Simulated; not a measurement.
# TlCrS2 (R3m): reference runs, part 2 of 2

## (4) Single point, PBE, collinear spin, ferromagnetic start, 18.61 Å³/atom (volume scaled by 0.94)

input.yaml reads:

```yaml
crystal:
  lattice:
    - [1.7328878263, 1.000483253, 7.1575091677]
    - [-1.7328878263, 1.000483253, 7.1575091677]
    - [0.0, -2.000966506, 7.1575091677]
  atoms:
    - { symbol: Tl, position: [0.8333, 0.8333, 0.8333] }
    - { symbol: Cr, position: [0.0, 0.0, 0.0], spin: 3.0 }
    - { symbol: S, position: [0.39, 0.39, 0.39] }
    - { symbol: S, position: [0.61, 0.61, 0.61] }
hamiltonian:
  xc: pbe
  pseudopotentials: { kind: paw }
magnetization:
  spin_polarized: true
kpoints:
  mp_grid: { grid: [9, 9, 9] }
scf:
  occupations: { method: fermi_dirac, width: 0.05 }
output:
  forces: true
  stress: true
  eigenvalues: true
  write_density: true
  write_potential: true
  elf: true
  volumetric_format: npy
```

Run with:

```sh
> dft run input.yaml --threads 2 --pin off --max-ram 5120MiB --backend cpu --events-out ev --progress --plain --runs-dir out
```

Run time: 32 s. Hardware: 2 threads of Arm Neoverse V1, shared host; peak memory 0.53 GiB.

It converged, with:

```yaml
Free_energy: -16628.0904 eV
Pressure: 9.9 GPa
Largest_force: 0.707 eV/Å
Band_gap_on_the_k_mesh: none (metal or under the smearing width)
Net_moment: 2.91 μB per cell
Absolute_moment: 3.13 μB per cell
Site_moments: Tl +0.01; Cr +2.53; S -0.02, -0.03 μB
```

Caveat: a cell with one magnetic atom can't hold antiferromagnetic order, which such compounds often take.

## (5) Single point, PBE, collinear spin, ferromagnetic start, 19.01 Å³/atom (volume scaled by 0.96)

Edit input.yaml of step 4 so:

```diff
@@ -2,5 +2,5 @@
   lattice:
-    - [1.7328878263, 1.000483253, 7.1575091677]
-    - [-1.7328878263, 1.000483253, 7.1575091677]
-    - [0.0, -2.000966506, 7.1575091677]
+    - [1.7450916638, 1.0075291419, 7.2079158226]
+    - [-1.7450916638, 1.0075291419, 7.2079158226]
+    - [0.0, -2.0150582837, 7.2079158226]
   atoms:
@@ -23,5 +23 @@
   eigenvalues: true
-  write_density: true
-  write_potential: true
-  elf: true
-  volumetric_format: npy
```

Run with:

```sh
> dft run input.yaml --threads 2 --pin off --max-ram 5120MiB --backend cpu --events-out ev --progress --plain --runs-dir out
```

Wall time 25 s (2 threads of Arm Neoverse V1, shared host); peak memory 0.53 GiB.

It converged, with:

* Free energy: -16628.1780 eV
* Pressure: 7.8 GPa
* Largest force: 0.573 eV/Å
* Band gap on the k mesh: none (metal or under the smearing width)
* Net moment: 2.94 μB per cell
* Absolute moment: 3.17 μB per cell
* Site moments: Tl +0.01; Cr +2.57; S -0.02, -0.03 μB

Caveat: a cell with one magnetic atom can't hold antiferromagnetic order, which such compounds often take.

## (6) Single point, PBE, collinear spin, ferromagnetic start, 19.41 Å³/atom (volume scaled by 0.98)

Edit input.yaml of step 5 so:

```diff
@@ -2,5 +2,5 @@
   lattice:
-    - [1.7450916638, 1.0075291419, 7.2079158226]
-    - [-1.7450916638, 1.0075291419, 7.2079158226]
-    - [0.0, -2.0150582837, 7.2079158226]
+    - [1.757127159, 1.0144778383, 7.2576271578]
+    - [-1.757127159, 1.0144778383, 7.2576271578]
+    - [0.0, -2.0289556766, 7.2576271578]
   atoms:
```

Potentials or basis: built-in PAW.

Run with:

```sh
> dft run input.yaml --threads 2 --pin off --max-ram 5120MiB --backend cpu --events-out ev --progress --plain --runs-dir out
```

Run time: 26 s. Hardware: 2 threads of Arm Neoverse V1, shared host; peak memory 0.53 GiB.

It converged, with:

| Property | Result |
| --- | --- |
| Free energy | -16628.2458 eV |
| Pressure | 5.9 GPa |
| Largest force | 0.450 eV/Å |
| Band gap on the k mesh | none (metal or under the smearing width) |
| Net moment | 2.96 μB per cell |
| Absolute moment | 3.21 μB per cell |
| Site moments | Tl +0.01; Cr +2.60; S -0.03, -0.04 μB |

Caveat: a cell with one magnetic atom can't hold antiferromagnetic order, which such compounds often take.

## (7) Single point, PBE, collinear spin, ferromagnetic start, 19.80 Å³/atom

Edit input.yaml of step 6 so:

```diff
@@ -2,5 +2,5 @@
   lattice:
-    - [1.757127159, 1.0144778383, 7.2576271578]
-    - [-1.757127159, 1.0144778383, 7.2576271578]
-    - [0.0, -2.0289556766, 7.2576271578]
+    - [1.769, 1.0213326262, 7.3066666667]
+    - [-1.769, 1.0213326262, 7.3066666667]
+    - [0.0, -2.0426652524, 7.3066666667]
   atoms:
```

Run with:

```sh
> dft run input.yaml --threads 2 --pin off --max-ram 5120MiB --backend cpu --events-out ev --progress --plain --runs-dir out
```

Wall time 26 s (2 threads of Arm Neoverse V1, shared host); peak memory 0.54 GiB.

The run converged. Its results:

```yaml
Free_energy: -16628.2954 eV
Pressure: 4.2 GPa
Largest_force: 0.334 eV/Å
Band_gap_on_the_k_mesh: none (metal or under the smearing width)
Net_moment: 2.98 μB per cell
Absolute_moment: 3.25 μB per cell
Site_moments: Tl +0.01; Cr +2.64; S -0.03, -0.04 μB
```

Caveat: a cell with one magnetic atom can't hold antiferromagnetic order, which such compounds often take.

## (8) Single point, PBE, collinear spin, ferromagnetic start, 20.20 Å³/atom (volume scaled by 1.02)

Edit input.yaml of step 7 so:

```diff
@@ -2,5 +2,5 @@
   lattice:
-    - [1.769, 1.0213326262, 7.3066666667]
-    - [-1.769, 1.0213326262, 7.3066666667]
-    - [0.0, -2.0426652524, 7.3066666667]
+    - [1.7807155732, 1.0280966155, 7.3550565979]
+    - [-1.7807155732, 1.0280966155, 7.3550565979]
+    - [0.0, -2.0561932311, 7.3550565979]
   atoms:
```

Run with:

```sh
> dft run input.yaml --threads 2 --pin off --max-ram 5120MiB --backend cpu --events-out ev --progress --plain --runs-dir out
```

It took 26 s on 2 threads of Arm Neoverse V1, shared host; peak memory 0.54 GiB.

Results (log left out):

| Property | Result |
| --- | --- |
| Free energy | -16628.3286 eV |
| Pressure | 2.6 GPa |
| Largest force | 0.224 eV/Å |
| Band gap on the k mesh | 0.10 eV, indirect (least direct gap 0.77 eV) |
| Net moment | 2.99 μB per cell |
| Absolute moment | 3.28 μB per cell |
| Site moments | Tl +0.01; Cr +2.67; S -0.04, -0.05 μB |

Caveat: odd divisions of the mesh miss points on the zone boundary, where band edges often lie, so the gap on the mesh can be too wide; spin-orbit coupling is left out, which as a rule narrows the gap of such compounds by several tenths of an eV; a cell with one magnetic atom can't hold antiferromagnetic order, which such compounds often take.

## (9) Single point, PBE, collinear spin, ferromagnetic start, 20.59 Å³/atom (volume scaled by 1.04)

Edit input.yaml of step 8 so:

```diff
@@ -2,5 +2,5 @@
   lattice:
-    - [1.7807155732, 1.0280966155, 7.3550565979]
-    - [-1.7807155732, 1.0280966155, 7.3550565979]
-    - [0.0, -2.0561932311, 7.3550565979]
+    - [1.7922789854, 1.0347727547, 7.4028180439]
+    - [-1.7922789854, 1.0347727547, 7.4028180439]
+    - [0.0, -2.0695455093, 7.4028180439]
   atoms:
```

Potentials or basis: built-in PAW.

Run with:

```sh
> dft run input.yaml --threads 2 --pin off --max-ram 5120MiB --backend cpu --events-out ev --progress --plain --runs-dir out
```

It took 26 s on 2 threads of Arm Neoverse V1, shared host; peak memory 0.54 GiB.

Results (log left out):

```yaml
Free_energy: -16628.3467 eV
Pressure: 1.1 GPa
Largest_force: 0.119 eV/Å
Band_gap_on_the_k_mesh: 0.17 eV, indirect (least direct gap 0.77 eV)
Net_moment: 2.99 μB per cell
Absolute_moment: 3.31 μB per cell
Site_moments: Tl +0.01; Cr +2.70; S -0.05 μB
```

Caveat: odd divisions of the mesh miss points on the zone boundary, where band edges often lie, so the gap on the mesh can be too wide; spin-orbit coupling is left out, which as a rule narrows the gap of such compounds by several tenths of an eV; a cell with one magnetic atom can't hold antiferromagnetic order, which such compounds often take.

## (10) Single point, PBE, collinear spin, ferromagnetic start, 20.99 Å³/atom (volume scaled by 1.06)

Edit input.yaml of step 9 so:

```diff
@@ -2,5 +2,5 @@
   lattice:
-    - [1.7922789854, 1.0347727547, 7.4028180439]
-    - [-1.7922789854, 1.0347727547, 7.4028180439]
-    - [0.0, -2.0695455093, 7.4028180439]
+    - [1.8036950829, 1.0413638416, 7.4499710225]
+    - [-1.8036950829, 1.0413638416, 7.4499710225]
+    - [0.0, -2.0827276833, 7.4499710225]
   atoms:
@@ -23 +23,5 @@
   eigenvalues: true
+  write_density: true
+  write_potential: true
+  elf: true
+  volumetric_format: npy
```

Potentials or basis: built-in PAW.

Run with:

```sh
> dft run input.yaml --threads 2 --pin off --max-ram 5120MiB --backend cpu --events-out ev --progress --plain --runs-dir out
```

Output:

```text
Warning: RAYON_NUM_THREADS=2 ignored (pool sized by the plan → 2); use --threads N
basis.fft_grid_basis auto: the FFT boxes are laid along the combinations [[1, -1, 0], [0, 1, 0], [0, -1, 1]] of the cell's own vectors, 3.607, 7.736 and 3.607 Å long. The dense box has 25×54×25 points. Along the cell's own vectors, as sized, it would have 54×54×54, 4.67 times as many. Of the 6 symmetry operations that the crystal satisfies within crystal.symmetry.tolerance (time reversal apart; of a slab, those that keep its plane) the dense box along the cell's own vectors carries 6, and the one as laid loses 4 of those. basis.fft_grid_basis: typed keeps the cell's own vectors: state it where this run's energies or levels are differenced outside the engine with another run's, or held beside a run that keeps those vectors. Those combinations have planes normal to reciprocal vector 3, as the cell's own vectors have. Each planar average written beside output.write_density, output.write_potential has a row for each plane of the box: 25. The volumetric files lie along those combinations, not along the cell's own vectors: a cube or XSF file states them, and fields.json those of NumPy files.
Engine: dft, aarch64-unknown-linux-gnu
Pseudopotentials: kind: paw
Pseudopotential: Tl, paw, valence charge 13, recommended cutoff 420 eV (normal), Tl.paw
Pseudopotential: Cr, paw, valence charge 14, recommended cutoff 420 eV (normal), Cr.paw
Pseudopotential: S, paw, valence charge 6, recommended cutoff 420 eV (normal), S.paw
Functional definition: PBE
  parameter kappa = 0.804
  parameter beta = 0.06672455060314922
  exchange = pbe_x(kappa = kappa, mu = beta*pi^2/3)
  correlation = pbe_c(beta = beta)
Crystal: 4 atoms, lattice volume = 83.960 Å³
Basis set: ecut = 420 eV, 1621 PW (Γ), FFT grids on a1−a2, a2, −a2+a3, exchange–correlation on 50×108×50 points (8 copies of the dense FFT grid, shifted against one another)
[... 57 lines left out ...]
  E_ewald      = -2930.094760
  E_smearing   = -0.003150  (= −TS)
  E_closure    = 0.000000  (closes the sum)
  Σ components = -16628.351070   (vs F -16628.351070, Δ=0.00e0)
--- Forces (eV/Å), atoms counted from 1 ---
  atom   1  Tl     0.00000000    -0.00000000     0.01733450
  atom   2  Cr    -0.00000000    -0.00000000     0.07184270
  atom   3  S     -0.00000000     0.00000000    -0.06857830
  atom   4  S      0.00000000     0.00000000    -0.02060350
  max |Σ_I F_I| component: 4.59e-6 eV/Å
--- Stress (GPa, compression-positive) ---
       -0.086006      -0.000000       0.000000
       -0.000000      -0.086006       0.000000
        0.000000       0.000000      -0.453576
  P = ⅓ Tr σ = -0.2085 GPa (-2.085 kbar)
--- Band table (eV; the first three rows and the last of 170) ---
  k-point 0 ↑: bands = ["-63.7742", "-35.1334", "-35.1074", "-35.1074", "-4.8140", "-3.3049", "-2.5999", "-2.5999", "-2.5660", "-2.3050", "-2.3050", "0.9848", "5.4246", "5.4246", "5.5841", "6.7595", "7.6065", "7.6065", "8.3256", "8.3256", "8.6070", "11.1782", "11.1782", "13.5000", "14.4831", "15.6260"]
  k-point 1 ↑: bands = ["-63.7741", "-35.1331", "-35.1096", "-35.1079", "-4.6927", "-3.2941", "-2.6146", "-2.5631", "-2.5273", "-2.3108", "-2.2999", "1.1683", "5.0636", "5.4832", "5.5968", "7.0976", "7.2292", "7.3274", "7.9357", "8.4819", "9.0106", "10.5709", "11.0746", "13.7906", "14.8216", "15.0689"]
  k-point 2 ↑: bands = ["-63.7737", "-35.1323", "-35.1152", "-35.1093", "-4.3563", "-3.2710", "-2.6568", "-2.4683", "-2.4294", "-2.3253", "-2.2871", "1.7129", "4.5352", "5.3459", "5.6285", "6.3524", "6.9174", "7.7384", "7.8331", "8.5325", "8.9929", "9.9158", "10.9055", "12.5955", "13.6991", "15.2496"]
  k-point 84 ↓: bands = ["-60.7933", "-32.1958", "-32.1776", "-32.1755", "-4.5792", "-3.5115", "-2.6070", "-2.5577", "-2.5104", "-2.3212", "-2.3087", "1.8046", "4.2909", "5.9833", "6.1353", "7.5411", "8.0460", "8.8810", "10.4355", "10.6315", "11.0739", "11.9494", "12.1351", "12.8369", "14.7912", "15.3689"]
```

v_z.tsv:

```text
# z_ang	v_es[eV]	v_tot_up[eV]	v_tot_dn[eV]
# format = dft-planar-average/11
# xc	pbe
# density_cutoff_ev	1680
# datasets	Tl=:simpson_from_first_knot:soft	Cr=:simpson_from_first_knot:soft	S=:simpson_from_first_knot:soft
# lattice	1.803695083	1.041363842	7.449971023
# lattice	-1.803695083	1.041363842	7.449971023
# lattice	0.000000000	-2.082727683	7.449971022
# sites	4
# site	81	0.000000000	-0.000000000	18.624182559
# site	24	0.000000000	0.000000000	0.000000000
# site	16	0.000000000	-0.000000000	8.716466096
# site	16	0.000000000	-0.000000000	13.633446971
0.000000	3.380304e0	-7.273688e0	-6.777297e0
0.309425	4.220490e0	-6.063167e0	-5.583660e0
0.618850	5.178978e0	-4.703088e0	-4.275695e0
0.928274	6.054425e0	-3.463068e0	-3.084630e0
1.237699	6.650581e0	-2.590438e0	-2.242576e0
1.547124	6.983388e0	-2.084210e0	-1.765449e0
[... 17 lines left out ...]
7.116771	2.371477e0	-8.768866e0	-8.355361e0
7.426196	2.756390e0	-8.186802e0	-7.719726e0
```

Wall time 36 s (2 threads of Arm Neoverse V1, shared host); peak memory 0.56 GiB.

What came out:

| Quantity | Value |
| --- | --- |
| Free energy | -16628.3511 eV |
| Pressure | -0.2 GPa |
| Largest force | 0.072 eV/Å |
| Band gap on the k mesh | 0.21 eV, indirect (least direct gap 0.77 eV) |
| Net moment | 3.00 μB per cell |
| Absolute moment | 3.34 μB per cell |
| Site moments | Tl +0.01; Cr +2.73; S -0.05, -0.06 μB |

Caveat: odd divisions of the mesh miss points on the zone boundary, where band edges often lie, so the gap on the mesh can be too wide; spin-orbit coupling is left out, which as a rule narrows the gap of such compounds by several tenths of an eV; a cell with one magnetic atom can't hold antiferromagnetic order, which such compounds often take.

## (11) Equation of state, PBE, collinear spin, ferromagnetic start

No new run: the results of the series are fitted here.

Results:

* Equilibrium volume: 20.92 Å³/atom (rough: see the caveat)
* Bulk modulus at fixed shape and positions: 68 GPa (rough)

Energy against volume, from the lowest point:
```tsv
volume (Å³/atom)	energy (meV/atom)
18.614	65.18
19.010	43.26
19.406	26.33
19.802	13.91
20.198	5.61
20.594	1.09
20.990	0.00
```

Caveat: the minimum lies near or beyond the end of the volumes run; the cell was scaled at fixed shape and fractional positions, which overstates the stiffness of a crystal with free parameters, most of all of layers and chains. The run has no spin-orbit coupling, so splittings on Tl are missing.

## (12) The runs side by side

```csv
task,cell,gap on the mesh (eV),pressure (GPa),moment (μB),largest force (eV/Å)
single point,as given,none,4.2,2.98,0.33
single point,"atoms moved at random, drawn with an rms of 0.05 Å",none,4.8,2.97,0.97
equation of state,as given,-,-,-,-
```

Alike in all rows: level PBE; potentials or basis built-in PAW; spin collinear, ferromagnetic start; k mesh 9 × 9 × 9; cutoff (eV) 420; smearing fermi-dirac 0.05 eV.

Caveats: a cell with one magnetic atom can't hold antiferromagnetic order, which such compounds often take (some runs); the minimum lies near or beyond the end of the volumes run (some runs); the cell was scaled at fixed shape and fractional positions, which overstates the stiffness of a crystal with free parameters, most of all of layers and chains (some runs).

Absolute energies hang on the potentials; compare differences alone.
